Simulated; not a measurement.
YSe: frozen-core PAW against all-electron methods

```yaml
crystal:
  lattice:
    - [0.00000, 2.79203, 2.87838]
    - [2.79203, 0.00000, 2.87838]
    - [2.79203, 2.79203, 0.00000]
  atoms:
    - { symbol: Y, position: [0.50000, 0.50000, 0.50000] }
    - { symbol: Se, position: [0.00000, 0.00000, 0.00000] }
```

Atom numbers follow the list: Y1, Se2.

Structure from Materials Project entry mp-2637 (possibly hypothetical), not relaxed further. The listed cell was then made from it by scaling, straining or moving an atom.

Spin polarisation is left out, and whether a magnetic state lies lower isn't shown here.

Levels of theory: DFT, PBE, PAW with the program's default frozen-core files, scalar-relativistic; DFT, PBE, all-electron PAW with datasets made for the crystal, scalar-relativistic; DFT, PBE, all-electron LAPW, scalar-relativistic.

For PAW: a Γ-centred 11×11×11 k mesh, Fermi–Dirac smearing of 0.03 eV, cutoff 420 eV, no spin polarisation. The crystal-made all-electron datasets (AE datasets) take a cutoff of 220 eV at this cell. LAPW targets a basis error of 0.5 meV/atom. The runs share mesh, smearing and spin set-up. Plane-wave (PAW) pressures include the program's estimate of the Pulay term.

Stress and pressure are positive in compression.

The change that made this cell: x and y strained by -3 %, z held.

No spin–orbit coupling: at heavy atoms the gradients can be off by tens of per cent for that reason.

In a metal, gradients converge slowly with the k mesh: the values move by tens of per cent from one mesh to another, at times in sign, so only the comparison on one mesh counts.

```json
{"quantity": "pressure (GPa)", "PAW": "6.43", "AE datasets": "6.43", "LAPW": "6.43"}
{"quantity": "stress xx (GPa)", "PAW": "8.63", "AE datasets": "8.63", "LAPW": "8.63"}
{"quantity": "stress zz (GPa)", "PAW": "2.01", "AE datasets": "2.01", "LAPW": "2.01"}
{"quantity": "field gradient Vzz at Y1 (10²¹ V/m²)", "PAW": "?", "AE datasets": "2.97", "LAPW": "–"}
{"quantity": "field gradient Vzz at Se2 (10²¹ V/m²)", "PAW": "?", "AE datasets": "2.99", "LAPW": "–"}
```

Task: Give the missing entry: row "field gradient Vzz at Se2 (10²¹ V/m²)", column "PAW".

Result: 2.94.

Task: Fill in "PAW" for the row "field gradient Vzz at Y1 (10²¹ V/m²)".

Result: 3.04.

Time and hardware: 3 timed runs behind this (inputs of 2 atoms) needed 2.5 to 11 s of wall time each, on one thread (processor not recorded). The program was a development build.
